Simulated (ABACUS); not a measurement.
DySb:

```
CELL_PARAMETERS angstrom
0.00000 3.07650 3.07650
3.07650 0.00000 3.07650
3.07650 3.07650 0.00000
ATOMIC_POSITIONS crystal
Dy 0.00000 0.00000 0.00000
Sb 0.50000 0.50000 0.50000
```

| Item | Value |
| --- | --- |
| Program | ABACUS 3.10.1 |
| Task | single point |
| Functional | PBE |
| Potentials or basis | PseudoDojo NC SR 0.4.1 PBE standard, lanthanides 3+ (f in core) |
| Cutoff | 1361 eV |
| Density cutoff | 5442 eV |
| Basis | DZP LCAO (the cutoffs set its grid) |
| k mesh | 8 × 8 × 8 |
| Occupations | fermi-dirac, width 0.05 eV |
| Spin | collinear spin, ferromagnetic start |
| Starting moments | [1.0, 1.0] μB |

On this cell: largest force zero by symmetry; net moment 0.00 μB per cell; band gap on the k mesh none (metal or under the smearing width).

The same run follows on a disturbed copy (atoms moved at random, drawn with an rms of 0.05 Å):

```
Dy Sb
1.0
     0.00000    3.07650    3.07650
     3.07650    0.00000    3.07650
     3.07650    3.07650    0.00000
Dy Sb
1 1
Direct
  0.00037 0.00038 0.01043
  0.51087 0.50537 0.49180
```

**Question.** What does the disturbed cell give?

**Answer.** The energy (extrapolated to zero smearing) moves by +6.2 meV/atom; largest force 0.367 eV/Å; net moment 0.00 μB per cell; band gap on the k mesh none (metal or under the smearing width).

Forces on the atoms (eV/Å):
```
Dy  -0.226 -0.134  0.257
Sb   0.226  0.134 -0.257
```

Caveats: the atomic orbitals were generated for these runs and aren't a published set; the magnetic or orbital state may not be the lowest; all typed moments are zero, and the program then starts from 1 μB on every atom; spin-orbit coupling is left out, which moves the levels of the heavy elements; the 4f electrons are frozen in the core as for a trivalent ion, so they carry no moment and show no levels; the basis of atomic orbitals isn't converged, which shifts pressures, moduli and gaps.

Cost: of two timed runs behind this (PBE single point; inputs of 2 atoms), the shorter needed 21 s of wall time and the longer 35 s, on 4 MPI ranks of AMD EPYC 7B13 (Zen 3). Launch command: `OMP_NUM_THREADS=1 mpirun -np 4 abacus > log`. The hosts were shared with other jobs, which can slow a run.
